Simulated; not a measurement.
Zr2Se3S3 (Pm) from a database structure, relaxed with r2SCAN+rVV10. It is monoclinic, Pm (No. 6); a = 5.349 Å, b = 3.710 Å, c = 9.329 Å, β = 97.8° in the conventional setting, 22.93 Å³ an atom. Around Zr lie 2 S at 2.61 Å and 6 Se at 2.74–2.85 Å; around Zr lie 4 S at 2.61–2.62 Å and 4 Se at 2.73–2.84 Å; around Se lie 1 S at 2.22 Å and 2 Zr at 2.74 Å; around Se lie 4 Zr at 2.73–2.85 Å; around Se lie 4 Zr at 2.74–2.84 Å; around S lie 1 S at 2.08 Å and 2 Zr at 2.62 Å; around S lie 1 Se at 2.22 Å and 2 Zr at 2.61 Å; around S lie 1 S at 2.08 Å and 2 Zr at 2.61 Å.

```
CELL_PARAMETERS angstrom
5.34889 0.00000 -0.06872
0.00000 3.70994 0.00000
-1.14572 0.00000 9.25805
ATOMIC_POSITIONS crystal
Zr 0.71324 0.50000 0.34054
Zr 0.28677 0.00000 0.66226
Se 0.46224 0.00000 0.15763
Se 0.23690 0.50000 0.44481
Se 0.76230 0.00000 0.55849
S 0.13520 0.50000 0.82951
S 0.88104 0.00000 0.18133
S 0.52230 0.50000 0.82543
```

4 runs of a PAW code on this cell differ in the functional (and in the settings that go with it). Levels are in eV from each run's valence top; v1 is the last filled band, c1 the first empty one.

Run A, mean stress -0.1 GPa (compression positive):
```
point     v5     v3     v1    c1    c2    c3
    Γ  -1.36  -1.02   0.00  2.09  2.56  4.24
    Z  -2.73  -2.17  -1.54  3.91  3.94  4.41
    D  -2.75  -2.25  -1.56  3.94  3.94  4.41
    B  -1.48  -1.01  -0.07  1.99  2.65  4.17
```

Run B, mean stress -0.1 GPa (compression positive):
```
point     v5     v3     v1    c1    c2    c3
    Γ  -1.33  -1.00   0.00  1.39  1.86  3.53
    Z  -2.68  -2.13  -1.51  3.21  3.24  3.68
    D  -2.70  -2.21  -1.53  3.23  3.24  3.69
    B  -1.45  -0.99  -0.07  1.29  1.95  3.46
```

Run C, mean stress +1.7 GPa (compression positive):
```
point     v5     v3     v1    c1    c2    c3
    Γ  -1.16  -0.90   0.00  0.66  1.04  2.67
    Z  -2.37  -1.90  -1.35  2.36  2.38  2.67
    D  -2.40  -1.98  -1.37  2.38  2.39  2.67
    B  -1.27  -0.89  -0.07  0.55  1.14  2.60
```

Run D, mean stress +0.9 GPa (compression positive):
```
point     v5     v3     v1    c1    c2    c3
    Γ  -1.13  -0.88   0.00  1.01  1.39  2.98
    Z  -2.40  -1.93  -1.34  2.74  2.75  3.05
    D  -2.42  -2.01  -1.36  2.75  2.76  3.06
    B  -1.24  -0.87  -0.07  0.90  1.50  2.91
```

Question: Match the runs to PBE, r2SCAN, HSE06, PBE0.

Answer: A is PBE0, B is HSE06, C is PBE, D is r2SCAN. In order of the gap: PBE 0.55, r2SCAN 0.90, HSE06 1.29, PBE0 1.99 eV.

The values are computed, spin-unpolarised, and not measurements.

The runs are scalar-relativistic, without spin-orbit coupling.

The stress of a hybrid is loosely converged in these runs.

The meshes of the hybrids are coarse, so their gaps aren't converged to the digits shown.

Time and hardware: 6 timed runs behind this (inputs of 8 atoms) took 23 s to 3.3 min of wall time each (median 93 s), on 4 threads of Intel Xeon Platinum 8488C (Sapphire Rapids). Of these: PBE band structure, 23 s; r2SCAN single point, 25 s; r2SCAN+rVV10 relaxation, 2.4 min; HSE06 single point, 2.5 min; PBE0 single point, 3.3 min. Launch command: `dft run input.yaml --threads 4 --pin off --max-ram 5529MiB --backend cpu --events-out ev --progress --plain --runs-dir out`. The times give a sense of scale, and aren't a controlled comparison. The hosts were shared with other jobs. The program was a development build.
